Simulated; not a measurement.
**Hg₃S₂F₂, one structure, two calculations**

Cell: a computed structure from the Materials Project (it need not be an observed phase), atoms as given.

Space group I2_13 (No. 199); a = 8.1908 Å.

```csv
site,Wyckoff,site symmetry,x,y,z
Hg,12b,2..,0.0000,0.7500,0.1710
S,8a,.3.,0.2110,0.7110,0.7890
F,8a,.3.,0.9681,0.4681,0.0319
```

One atom of each set is listed; the run and its k-mesh use a cell of 14 atoms with edges of 7.09, 7.09, 7.09 Å.

First run. The numbers come from a DFT calculation (PBE, plane waves and PAW, scalar-relativistic, 420 eV cutoff, Γ-centred 4×4×4 k-points, Fermi–Dirac smearing 0.02 eV).

```
site  V_zz (10²¹ V/m²)     η
  Hg             -45.0  0.38
   S             -3.01  0.00
   F             -2.21  0.00
```

Second run. The same atoms and settings, except that the functional is r2SCAN and the cutoff is 500 eV.

(1) Given the first result, estimate the second.

Results:

(1) 

```csv
site,V_zz,η,change of V_zz
Hg,-52.6,0.33,-7.56
S,-3.11,0.00,-0.10
F,-2.06,0.00,+0.15
```

The largest change of V_zz is on Hg, from -45.0 to -52.6. In per cent, |V_zz| changes by +17 on Hg, +3 on S, -7 on F (all sites that start above 0.5).

Spin–orbit coupling is left out, which by the program's warning shifts gradients at and beside heavy atoms such as Hg by some per cent, and by up to a factor of two.

Of two timed runs behind this (inputs of 14 atoms), the shorter needed 14 s of wall time and the longer 27 s, on one thread of Intel Xeon Platinum 8488C (Sapphire Rapids). Launch command: `dft run input.yaml --threads 1 --pin off --max-ram 2560MiB --backend cpu --events-out ev --progress --plain --runs-dir out`. The hosts were shared, and the program was a development build.
